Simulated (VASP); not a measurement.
Runs of VASP 6.6.1 on LiMnAs. The structure is tetragonal, space group P4/nmm (No. 129). The conventional cell has a = 4.263 Å, b = 4.263 Å, c = 6.179 Å, α = 90.00°, β = 90.00°, γ = 90.00°. As (site symmetry 4mm) has 4 Mn at 2.60 Å and 4 Li at 2.66 Å as nearest neighbours. Mn (site symmetry -4m2) has 4 As at 2.60 Å as nearest neighbours. Around Li (site symmetry -4m2) lie 4 As at 2.66 Å and 4 Li at 3.01 Å. 

```csv
level,U,gap on the mesh (eV),pressure (GPa),moment (μB),relaxed volume (Å³/atom),largest force (eV/Å)
PBE+U,Mn d U = 4 eV,1.29,0.0,0.00,19.54,0.01
PBE+U,Mn d U = 2 eV,0.99,0.0,0.00,(b),-
PBE,-,0.44,0.0,0.00,(a),-
PBE+U,Mn d U = 3 eV,1.16,0.0,0.00,19.19,0.01
PBE+U,Mn d U = 5 eV,1.38,0.0,0.00,19.84,0.01
```

Alike in all rows: task relaxation of cell and atoms; potentials or basis VASP PAW PBE potentials, release 64 (As, Mn_pv, Li_sv); spin collinear, antiferromagnetic start; cell relaxed; k mesh 5 × 5 × 4; cutoff (eV) 600; smearing fermi-dirac 0.05 eV.

Task: Estimate the missing entries.

Result: (a) 17.56; (b) 18.75.

Caveats: the cutoff is under 1.25 times the usual one of these potentials, so pressure, stress and relaxed cells hold a basis-set (Pulay) error; an odd mesh through Γ misses points on the zone boundary, where band edges often lie; the U is typed as a test and isn't derived for this compound (some runs).

A k mesh can miss the band edges, and the runs leave out spin-orbit coupling on As.

Wall-clock times with 6 atoms in the input: PBE+U cell relaxation (4 runs), 3.2 to 7.6 min each; PBE cell relaxation, 9.5 min. They ran on one MPI rank of Intel Xeon Platinum 8488C (Sapphire Rapids). Launch command: `mpirun -np 1 vasp_std > vasp.out`. The times give a sense of scale, and aren't a controlled comparison. The hosts were shared with other jobs, which can slow a run.
